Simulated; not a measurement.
# A series in volume scale on InP

All results are calculated. Free energy against uniform scaling of the volume at fixed shape and fractions; periodic cell, basis, potentials, k mesh and filling as listed.

The cell before it is scaled or strained (space group P6_3mc, No. 186):
```
CELL_PARAMETERS angstrom
4.16810 0.00000 0.00000
-2.08410 3.60970 0.00000
0.00000 0.00000 6.84000
ATOMIC_POSITIONS crystal
In 0.66667 0.33333 0.50020
In 0.33333 0.66667 0.00020
P 0.66667 0.33333 0.87480
P 0.33333 0.66667 0.37480
```

Settings of every row: functional PBEsol; dispersion none; potentials PAW; wave cutoff 500 eV; density cutoff 2000 eV; k mesh 6x6x4; k shift 0x0x0; occupations fixed; smearing width 0 eV; spin none; SCF threshold exponent -10.

Limits: the cell comes from a prototype or a list of computed structures and needn't be the stable phase.

| row | volume scale | V (Å³/atom) | pressure (GPa) | energy above lowest point (meV/atom) |
| --- | --- | --- | --- | --- |
| 1 | 0.9 | 23.155 | 7.54 | 47.2 |
| 2 | 0.925 | 23.798 | 4.96 | 22.3 |
| 3 | 0.95 | 24.442 | 2.73 | 7 |
| 4 | 0.975 | 25.085 | 0.79 | 0 |
| 5 | 1 | 25.728 | -0.9 | 0.3 |
| 6 | 1.025 | 26.371 | -2.35 | 6.9 |
| 7 | 1.05 | 27.014 | -3.61 | 18.9 |
| 8 | 1.075 | 27.658 | ? | ? |
| 9 | 1.1 | 28.301 | -5.63 | 56.5 |

Question: what pressure and energy above lowest point should row 8 give?

Worked fit of pressure. Take u = (V_r/V)^(2/3) − 1 with V_r = 25.407 Å³ an atom, which is twice the finite (Eulerian) strain; such expansions in the strain, on which the Birch-Murnaghan equation of state is built, carry the rest volume and the bulk modulus. The shown rows have u = 0.06383, 0.04458, 0.02615, 0.00854, -0.00834, -0.02452, -0.04006, -0.06939. Least squares give pressure = −0.085 + 99.6 × u + 297.9 × u² + 204 × u³ GPa; a parabola predicts inner rows, each left out in turn, worse (root mean square 0.016 against 0.005 GPa). The rows lie off it by 0.00, -0.01, 0.00, 0.00, 0.00, 0.00, 0.00, 0.00. The pressure vanishes at u = 0.0009, or V = 25.37 Å³ an atom, and there the bulk modulus at fixed shape and fractions is B = −V dP/dV = (2/3)(1 + u) dP/du = 66.8 GPa. Letting shape and atoms relax would as a rule lower it, by much in layered, chain or molecular crystals. The withheld row has u = -0.05502, so the fit gives −0.085 + 99.6 × (-0.05502) + 297.9 × (-0.05502)² + 204 × (-0.05502)³ = -4.70 GPa.

The calculation gave -4.7 GPa. The fit meets it to the printed digit.

Worked fit of energy above lowest point. Take u = (V_r/V)^(2/3) − 1 with V_r = 25.407 Å³ an atom, which is twice the finite (Eulerian) strain; such expansions in the strain, on which the Birch-Murnaghan equation of state is built, carry the rest volume and the bulk modulus. The shown rows have u = 0.06383, 0.04458, 0.02615, 0.00854, -0.00834, -0.02452, -0.04006, -0.06939. Least squares give energy above lowest point = −0.67 − 19.7 × u + 11834 × u² + 3526 × u³ meV/atom; a parabola predicts inner rows, each left out in turn, worse (root mean square 0.27 against 0.032 meV/atom). All shown rows lie on it to the printed digit. Its lowest point lies at u = 0.0008, or V = 25.38 Å³ an atom, and the curvature there gives the bulk modulus at fixed shape and fractions, B = (4/9)(1 + u)² E″(u)/V = 66.6 GPa. Letting shape and atoms relax would as a rule lower it, by much in layered, chain or molecular crystals. The withheld row has u = -0.05502, so the fit gives −0.67 − 19.7 × (-0.05502) + 11834 × (-0.05502)² + 3526 × (-0.05502)³ = 35.7 meV/atom.

The calculation gave 35.7 meV/atom. The fit meets it to the printed digit.

Cost: 9 timed runs behind this (inputs of 4 atoms) needed 4.9 to 5.6 s of wall time each (median 5.2 s), on one thread of Arm Neoverse V2. The hosts were shared, and the program was a development build.
